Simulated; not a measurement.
## Yb on an Al site in AlN, calculated

Computed with a plane-wave PAW code (scalar-relativistic, PAW set soft_2): PBE+U (Yb 6 eV), collinear spin where a state has unpaired electrons to hold, 420 eV cutoff, k-mesh 2×2×2 shifted by half a step. The host itself was relaxed with PBE.

The relaxed host crystal (Kohn–Sham gap 4.03 eV over the whole zone):

```xyz
4
Lattice="3.1302 0.0000 0.0000 -1.5651 2.7108 0.0000 0.0000 0.0000 5.0180" Properties=species:S:1:pos:R:3 pbc="T T T"
Al    1.5651    0.9036    2.5052
Al    0.0000    1.8072    5.0142
N     1.5651    0.9036    4.4197
N     0.0000    1.8072    1.9107
```

Supercell of 36 atoms, rows of the matrix [[-2,-1,1],[1,-1,1],[1,2,1]] times the cell vectors; Yb on an Al site at (0.667, 0.333, 0.499) in fractions of the cell above. Atoms are relaxed at the host's cell; charged cells sit in a uniform background.

The defect was relaxed in the charges 0, -1. Distances from the Yb atom (Å), by shell of the perfect crystal:

| shell | perfect crystal | state A | state B |
| --- | --- | --- | --- |
| 4 N | 1.91 | 2.20 (2.19 to 2.24) | 2.13 (2.12 to 2.16) |
| 6 Al | 3.09 | 3.15 | 3.15 (3.12 to 3.18) |
| 1 N | 3.10 | 3.10 | 3.01 |
| 6 Al | 3.13 | 3.15 | 3.16 |

| state | moment of the cell (μB) | moment on Yb (μB) | 4f electrons on Yb | gap of the cell on the mesh (eV) | carriers |
| --- | --- | --- | --- | --- | --- |
| A | 0.00 | 0.00 | – | 3.08 | none in the bands |
| B | 1.00 | 0.98 | 13.0 | 2.17 | none in the bands |

On this mesh the host's own supercell has a gap of 5.22 eV.

Task: Which state has which charge?

Result: A has charge -1; B has charge 0.

The moment on Yb matches Yb3+ (4f13) at charge 0 and Yb2+ (4f14) at charge -1.

No formation energy is given, since the elements' reference energies were found without the U used here.

Caveats: at charge 0: open f or d shells may hold a state above the lowest; semilocal functionals make gaps too small, which shifts levels too; small supercell, so energies and levels can be off by tenths of an eV; only one start was made, so other minima are possible.

Cost: 6 of the runs behind this took 0.81 s to 1.8 min of wall time each (median 3.4 s), on 8 threads of Arm Neoverse V2. For example: PBE single point (36 atoms), 1.1 s; PBE cell relaxation (4 atoms), 1.4 s; PBE phonon run, 5.4 s; PBE+U relaxation (2 runs, 36 atoms), 18 s to 1.8 min each. Launch command: `dft run input.yaml --threads 8 --pin off --max-ram 16384MiB --backend cpu --events-out ev --progress --plain --runs-dir out`. The times give a sense of scale, and aren't a controlled comparison. The machines were shared with other jobs. The program was a development build.
